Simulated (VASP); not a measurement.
A run of VASP 6.6.1 is set up as follows.

File INCAR:

```
ALGO = Fast
EDIFF = 1E-6
ENCUT = 520
GGA = PE
ISIF = 2
ISMEAR = 0
LASPH = T
LCHARG = F
LREAL = F
LWAVE = F
NBANDS = 11
NELM = 100
PREC = Accurate
SIGMA = 0.02
```

Contents of KPOINTS:

```
k-points
0
Gamma
  12 12 12
```

Contents of POSCAR:

```
Be2C
1.0
    0.0071878000      2.2403636500      2.2483958000
    2.2223508500      0.0129683500      2.2426152500
    2.2279798500      2.2402121000      0.0073393500
Be C
2 1
Direct
    0.2502147806      0.2518406467      0.2541501155
    0.7438983834      0.7553256351      0.7705219400
    0.0058868360     -0.0071662818     -0.0246720554
```

Potentials or basis: VASP PAW PBE potentials, release 64 (Be, C).

Run with:

```console
$ cat potpaw_PBE.64/Be/POTCAR potpaw_PBE.64/C/POTCAR > POTCAR
$ mpirun -np 1 vasp_std > vasp.out
```

Q: What does it give for the largest force?

A: 0.940 eV/Å.

Q: Estimate the band gap on the k mesh.

A: 1.00 eV, indirect (least direct gap 3.88 eV).

Forces in eV/Å, atoms in the order of the input:
```
Be  -0.084 -0.079  0.047
Be  -0.723 -0.390 -0.155
C    0.807  0.469  0.108
```

A k mesh can miss the band edges.

Time and hardware: the PBE single point behind this (3 atoms in its input) needed 2.5 min of wall time on one MPI rank of Intel Xeon Platinum 8175M (Skylake/Cascade Lake). The host was shared with other jobs, which can slow a run.
